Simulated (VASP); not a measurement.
# HfS2 (P-3m1) in VASP: notebook

Aim: see how the results for HfS2 move with the level of theory and the settings. Levels: PBE, HSE06. Tasks: single point.

All numbers are computed with VASP 6.6.1; they aren't measurements. Logs are shortened: lines on timing, memory, paths and dates and some standing lists are left out, and cuts for length are marked.

## (1) The cell of the first run

It takes space group P-3m1 (No. 164, trigonal). The conventional cell has a = 3.635 Å, b = 3.635 Å, c = 5.850 Å, α = 90.00°, β = 90.00°, γ = 120.00°. Hf (site symmetry -3m) has 6 S at 2.55 Å within 3.4 Å. Within 3.4 Å of S (site symmetry 3m) lie 3 Hf at 2.55 Å.

## (2) Single point, PBE

INCAR

```
SYSTEM = HfS2
ALGO     = Normal         ! electronic algorithm
EDIFF    = 1E-6           ! SCF threshold, eV
ENCUT    = 500            ! plane-wave cutoff, eV
GGA      = PE             ! functional
GGA_COMPAT= .False.      
ISIF     = 2              ! what is computed and relaxed
ISMEAR   = 0              ! smearing method
LASPH    = .True.         ! aspherical terms in the spheres
LCHARG   = .False.        ! write CHGCAR
LREAL    = .False.        ! projectors in reciprocal space
LUSENCCL = .False.      
LWAVE    = .False.        ! write WAVECAR
NBANDS   = 18             ! bands
NELM     = 120            ! most SCF steps
PREC     = Accurate       ! precision mode
SIGMA    = 0.01           ! smearing width, eV
```

KPOINTS

```
k-points
0
Gamma
  6 6 4
  0 0 0
```

POSCAR

```
HfS2
1.0
    3.6350000000      0.0000000000      0.0000000000
   -1.8175000000      3.1480020000      0.0000000000
    0.0000000000      0.0000000000      5.8500000000
Hf S
1 2
Direct
    0.0000000000      0.0000000000      0.0000000000
    0.6666666667      0.3333333333      0.7530599030
    0.3333333333      0.6666666667      0.2469400970
```

Potentials or basis: VASP PAW PBE potentials, release 64 (Hf_pv, S).

The run is started by

```
$ cat potpaw_PBE.64/Hf_pv/POTCAR potpaw_PBE.64/S/POTCAR > POTCAR
$ mpirun -np 1 vasp_std > vasp.out
```

OUTCAR:

```text
SYSTEM = HfS2
   EDIFF = 1E-6
   ENCUT = 500
   GGA = PE
   ISIF = 2
   ISMEAR = 0
   LASPH = .True.
   LREAL = .False.
   NELM = 120
   PREC = Accurate

 ion  position               nearest neighbor table
   1  0.000  0.000  0.000-   3 2.55   2 2.55   3 2.55   2 2.55   2 2.55   3 2.55
   2  0.667  0.333  0.753-   1 2.55   1 2.55   1 2.55
   3  0.333  0.667  0.247-   1 2.55   1 2.55   1 2.55

  LATTYP: Found a hexagonal cell.
 ALAT       =     3.6350000000
 C/A-ratio  =     1.6093535076

  Lattice vectors:

 A1 = (   3.6350000000,   0.0000000000,   0.0000000000)
 A2 = (  -1.8175000000,   3.1480020000,   0.0000000000)
 A3 = (   0.0000000000,   0.0000000000,   5.8500000000)

Analysis of symmetry for initial positions (statically):
=====================================================================
 Subroutine PRICEL returns:
 Original cell was already a primitive cell.

 Routine SETGRP: Setting up the symmetry group for a
 hexagonal supercell.

 Subroutine GETGRP returns: Found 12 space group operations
 (whereof 12 operations were pure point group operations)
 out of a pool of 24 trial point group operations.

The static configuration has the point symmetry D_3d.

Analysis of symmetry for dynamics (positions and initial velocities):
=====================================================================
 Subroutine PRICEL returns:
 Original cell was already a primitive cell.

 Routine SETGRP: Setting up the symmetry group for a
 hexagonal supercell.

 Subroutine GETGRP returns: Found 12 space group operations
 (whereof 12 operations were pure point group operations)
 out of a pool of 24 trial point group operations.

The dynamic configuration has the point symmetry D_3d.

 Subroutine INISYM returns: Found 12 space group operations
 (whereof 12 operations are pure point group operations),
 and found     1 'primitive' translations

----------------------------------------------------------------------------------------

                                     Primitive cell

  volume of cell :      66.9415

  direct lattice vectors                    reciprocal lattice vectors
     3.635000000  0.000000000  0.000000000     0.275103164  0.158830903 -0.000000000
    -1.817500000  3.148002000  0.000000000     0.000000000  0.317661806  0.000000000
     0.000000000  0.000000000  5.850000000     0.000000000 -0.000000000  0.170940171

  length of vectors
     3.635000000  3.634999703  5.850000000     0.317661780  0.317661806  0.170940171

  position of ions in fractional coordinates (direct lattice)
     0.000000000  0.000000000  0.000000000
     0.666666667  0.333333333  0.753059903
     0.333333333  0.666666667  0.246940097

  ion indices of the primitive-cell ions
   primitive index   ion index
                 1           1
                 2           2
                 3           3

----------------------------------------------------------------------------------------

 KPOINTS: k-points

Automatic generation of k-mesh.
 Grid dimensions read from file:
 generate k-points for:    6    6    4

 Generating k-lattice:

  Cartesian coordinates                     Fractional coordinates (reciprocal lattice)
     0.045850527  0.026471817 -0.000000000     0.166666667 -0.000000000  0.000000000
     0.000000000  0.052943634  0.000000000     0.000000000  0.166666667  0.000000000
     0.000000000 -0.000000000  0.042735043     0.000000000  0.000000000  0.250000000

  Length of vectors
     0.052943630  0.052943634  0.042735043

  Shift w.r.t. Gamma in fractional coordinates (k-lattice)
     0.000000000  0.000000000  0.000000000

 Subroutine IBZKPT returns following result:
 ===========================================

 Found     24 irreducible k-points:

 Following reciprocal coordinates:
            Coordinates               Weight
  0.000000  0.000000  0.000000      1.000000
  0.166667  0.000000  0.000000      6.000000
  0.333333  0.000000  0.000000      6.000000
  0.500000  0.000000  0.000000      3.000000
  0.166667  0.166667  0.000000      6.000000
  0.333333  0.166667  0.000000     12.000000
[... 16 lines left out ...]
  0.333333  0.166667  0.500000     12.000000
  0.333333  0.333333  0.500000      2.000000
   k-points           NKPTS =     24   k-points in BZ     NKDIM =     24   number of bands    NBANDS=     18
   number of dos      NEDOS =    301   number of ions     NIONS =      3
   total plane-waves  NPLWV =  37632
   dimension x,y,z NGX =    28 NGY =   28 NGZ =   48
   dimension x,y,z NGXF=    56 NGYF=   56 NGZF=   96
   ions per type =               1   2
   NGX,Y,Z   is equivalent  to a cutoff of  12.81, 12.81, 13.64 a.u.
   NGXF,Y,Z  is equivalent  to a cutoff of  25.61, 25.61, 27.28 a.u.
 SYSTEM =  HfS2
   PREC   = accura    normal or accurate (medium, high low for compatibility)
   ISTART =      0    job   : 0-new  1-cont  2-samecut
   ICHARG =      2    charge: 1-file 2-atom 10-const
   ISPIN  =      1    spin polarized calculation?
   LNONCOLLINEAR =      F non collinear calculations
   LSORBIT =      F    spin-orbit coupling
   LASPH  =      T    aspherical Exc in radial PAW
   ENCUT  =  500.0 eV  36.75 Ry    6.06 a.u.   6.63  6.63 10.67*2*pi/ulx,y,z
   NELM   =    120;   NELMIN=  2; NELMDL= -5     # of ELM steps
   EDIFF  = 0.1E-05   stopping-criterion for ELM
   LREAL  =      F    real-space projection
   EDIFFG = 0.1E-04   stopping-criterion for IOM
   NSW    =      0    number of steps for IOM
   IBRION =     -1    ionic relax: 0-MD 1-quasi-New 2-CG
   NFREE  =      0    steps in history (QN), initial steepest desc. (CG)
   ISIF   =      2    stress and relaxation
   ISYM   =      2    0-nonsym 1-usesym 2-fastsym
   POTIM  = 0.5000    time-step for ionic-motion
   TEBEG  =    0.0;   TEEND  =   0.0 temperature during run
   PSTRESS=    0.0 pullay stress
   NELECT =      22.0000    total number of electrons
   NUPDOWN=      -1.0000    fix difference up-down
   EMIN   =  10.00;   EMAX   =-10.00  energy-range for DOS
   EFERMI =   0.00;   METHOD = LEGACY
   ISMEAR =     0;   SIGMA  =   0.01  broadening in eV -4-tet -1-fermi 0-gaus
   EFERMI_NEDOS =   21; number of points for ismear=-14 and -15
   IALGO  =     38    algorithm
   IMIX   =      4    mixing-type and parameters
     AMIX     =   0.40;   BMIX     =  1.00
     AMIX_MAG =   1.60;   BMIX_MAG =  1.00
  volume/ion in A,a.u.               =      22.31       150.58
  Fermi-wavevector in a.u.,A,eV,Ry     =   1.129754  2.134926 17.365722  1.276345
  Thomas-Fermi vector in A             =   2.266449
   LORBIT       =      0    0 simple, 1 ext, 2 COOP (PROOUT), +10 PAW based schemes
   GGA     = PE    functional components
   LHFCALC =     F    Hartree Fock is set to
   AEXX    =    0.0000 exact exchange contribution
   IVDW    =     0    specifies the selected vdW correction
   LEPSILON=     F    determine dielectric tensor
   LRPA    =     F    only Hartree local field effects (RPA)
 non-spin polarized calculation
 Gauss-broadening in eV      SIGMA  =   0.01
  energy-cutoff  :      500.00
  volume of cell :       66.94
 maximum number of plane-waves:      1725
 NGX is ok and might be reduce to    28
   NGX = 13   NGY = 13   NGZ = 21

 number of electron      22.0000001 magnetization

 Free energy of the ion-electron system (eV)
  ---------------------------------------------------
  ext. energy  EPLUGINS =         0.00000000
  ---------------------------------------------------
  free energy    TOTEN  =       -22.87912718 eV

  energy without entropy =      -22.87912718  energy(sigma->0) =      -22.87912718

 E-fermi :   3.4263     XC(G=0):  -9.6614

 val. band max:        3.3608081107   @ k =   0.0000   0.0000   0.0000
 cond. band min:       4.3729955288   @ k =   0.5000   0.0000   0.5000
 fundamental gap:      1.0121874180
 Fermi energy:         3.4263017708

 k-point     1 :       0.0000    0.0000    0.0000
  band No.  band energies     occupation
      1     -27.4768      2.00000
      2     -27.3616      2.00000
      3     -27.3616      2.00000
      4      -9.7843      2.00000
      5      -8.0565      2.00000
      6      -1.4634      2.00000
[... 10 lines left out ...]
     17       8.8292      0.00000
     18       9.0443      0.00000

 k-point     2 :       0.1667    0.0000    0.0000
  band No.  band energies     occupation
      1     -27.4676      2.00000
      2     -27.4094      2.00000
      3     -27.3724      2.00000
      4      -9.4761      2.00000
      5      -8.1073      2.00000
      6      -1.0780      2.00000
[... 10 lines left out ...]
     17      10.0380      0.00000
     18      10.7437      0.00000

 k-point     3 :       0.3333    0.0000    0.0000
  band No.  band energies     occupation
      1     -27.5038      2.00000
      2     -27.4487      2.00000
      3     -27.3938      2.00000
      4      -8.7927      2.00000
      5      -8.1870      2.00000
      6      -0.7718      2.00000
[... 10 lines left out ...]
     17      10.6671      0.00000
     18      11.1787      0.00000

 k-point     4 :       0.5000    0.0000    0.0000
  band No.  band energies     occupation
      1     -27.5500      2.00000
      2     -27.4395      2.00000
      3     -27.4045      2.00000
      4      -8.4905      2.00000
      5      -8.1152      2.00000
      6      -1.5323      2.00000
[... 375 lines left out ...]
      4      -8.7467      2.00000
      5      -8.4353      2.00000
      6      -0.5232      2.00000
[... 10 lines left out ...]
     17      11.1756      0.00000
     18      11.9037      0.00000

 k-point    23 :       0.3333    0.1667    0.5000
  band No.  band energies     occupation
      1     -27.5255      2.00000
      2     -27.4403      2.00000
      3     -27.4290      2.00000
      4      -8.4529      2.00000
      5      -8.1488      2.00000
      6      -1.1587      2.00000
[... 10 lines left out ...]
     17      10.6141      0.00000
     18      10.7696      0.00000

 k-point    24 :       0.3333    0.3333    0.5000
  band No.  band energies     occupation
      1     -27.4919      2.00000
      2     -27.4919      2.00000
      3     -27.4354      2.00000
      4      -8.2068      2.00000
      5      -8.2068      2.00000
      6      -0.3981      2.00000
[... 10 lines left out ...]
     17      11.6373      0.00000
     18      11.9949      0.00000

------------------------ aborting loop because EDIFF is reached ----------------------------------------

  FORCE on cell =-STRESS in cart. coord.  units (eV):
  Direction    XX          YY          ZZ          XY          YZ          ZX
  --------------------------------------------------------------------------------------
  -------------------------------------------------------------------------------------
  Total        0.2992474      0.2992473      0.6540255     -0.0000000     -0.0000000      0.0000000
  in kB        7.1621877      7.1621861     15.6534477     -0.0000000     -0.0000000      0.0000000
  external PRESSURE =       9.9926072 kB  Pullay stress =       0.0000000 kB

 VOLUME and BASIS-vectors are now :
 -----------------------------------------------------------------------------
  energy-cutoff  :      500.00
  volume of cell :       66.94
      direct lattice vectors                 reciprocal lattice vectors
     3.635000000  0.000000000  0.000000000     0.275103164  0.158830903 -0.000000000
    -1.817500000  3.148002000  0.000000000     0.000000000  0.317661806  0.000000000
     0.000000000  0.000000000  5.850000000     0.000000000 -0.000000000  0.170940171

 POSITION                                       TOTAL-FORCE (eV/Angst)
 -----------------------------------------------------------------------------------
      0.00000      0.00000      0.00000         0.000000      0.000000      0.000000
      1.81750      1.04933      4.40540        -0.000000     -0.000000      0.069409
     -0.00000      2.09867      1.44460        -0.000000      0.000000     -0.069409
 -----------------------------------------------------------------------------------
    total drift:                                0.000000     -0.000000      0.000000

  FREE ENERGIE OF THE ION-ELECTRON SYSTEM (eV)
  ---------------------------------------------------
  free  energy   TOTEN  =       -22.8791271771 eV

  energy  without entropy=      -22.8791271771  energy(sigma->0) =      -22.87912718
```

It took 14 s on 1 × NVIDIA H100 80GB with 1 thread of AMD EPYC 7R13 (Zen 3), shared host; peak memory 1.2 GiB.

What came out:

- Free energy: -22.8791 eV
- Pressure: 1.0 GPa
- Largest force: 0.069 eV/Å
- Band gap on the k mesh: 1.01 eV (least direct gap 1.89 eV)

Forces in eV/Å, atoms in the order of the input:
```
Hf   0.000  0.000  0.000
S    0.000  0.000  0.069
S    0.000  0.000 -0.069
```

Stress tensor (GPa, compression positive):
```
0.72 0.00 0.00
0.00 0.72 0.00
0.00 0.00 1.57
```

Caveat: spin-orbit coupling is left out, which moves the levels of the heavy elements; this functional lacks dispersion, which binds layers or chains, so the pressure and a relaxed spacing across them are unreliable.

## (3) Single point, HSE06, non-collinear spin, zero start, spin-orbit coupling

POSCAR is that of step 2.

INCAR.step1

```
  PREC = Accurate
  ENCUT = 400
  EDIFF = 1E-5
  ISMEAR = -1
  SIGMA = 0.02
  LREAL = F
  LASPH = T
  NELM = 200
  ALGO = Normal
  ISIF = 2
  LWAVE = T
  MAGMOM = 0 0 0 0 0 0 0 0 0
  LORBIT = 11
  LSORBIT = T
  GGA_COMPAT = F
  LORBMOM = T
  LMAXMIX = 4
  NBANDS = 35
  GGA = PE
  LUSENCCL = F
```

INCAR.step2

```
  PREC = Accurate
  ENCUT = 400
  EDIFF = 1E-6
  ISMEAR = -1
  SIGMA = 0.02
  LREAL = F
  LASPH = T
  NELM = 200
  ALGO = Normal
  ISIF = 2
  LWAVE = F
  LCHARG = T
  MAGMOM = 0 0 0 0 0 0 0 0 0
  LORBIT = 11
  LSORBIT = T
  GGA_COMPAT = F
  LORBMOM = T
  LMAXMIX = 4
  GGA = PE
  LHFCALC = T
  HFSCREEN = 0.2079
  PRECFOCK = Normal
  LVHAR = T
  NBANDS = 35
  ISTART = 1
  LUSENCCL = F
```

KPOINTS

```
regular mesh
0
Gamma
  6 6 2
```

Potentials or basis: VASP PAW PBE potentials, release 64 (Hf_pv, S).

The run is started by

```
$ cat potpaw_PBE.64/Hf_pv/POTCAR potpaw_PBE.64/S/POTCAR > POTCAR
$ cp INCAR.step1 INCAR
$ mpirun -np 1 vasp_ncl > vasp.out
$ cp INCAR.step2 INCAR
$ mpirun -np 1 vasp_ncl > vasp.out
```

Wall time 9.4 min (1 × NVIDIA H100 80GB with 1 thread of AMD EPYC 7R13 (Zen 3), shared host); peak memory 1.3 GiB.

The run converged. Its results:

* Free energy: -27.5598 eV
* Pressure: -0.7 GPa
* Largest force: 0.324 eV/Å
* Net moment: 0.00 μB per cell
* Valence electrons inside the program's atomic spheres: Hf 8.28; S 3.78

Forces in eV/Å, atoms in the order of the input:
```
Hf   0.000  0.000  0.000
S    0.000  0.000  0.324
S    0.000  0.000 -0.324
```

Stress tensor (GPa, compression positive):
```
-0.91  0.00  0.00
 0.00 -0.91  0.00
 0.00  0.00 -0.24
```

Moments on the atoms (μB; x, y, z):
```
Hf  0.00 0.00 0.00
S   0.00 0.00 0.00
S   0.00 0.00 0.00
```

Caveat: the k points lie up to 0.54 Å⁻¹ apart; the PAW data sets were made with another functional, which shifts forces and pressure a little; this functional lacks dispersion, which binds layers or chains, so the pressure and a relaxed spacing across them are unreliable.
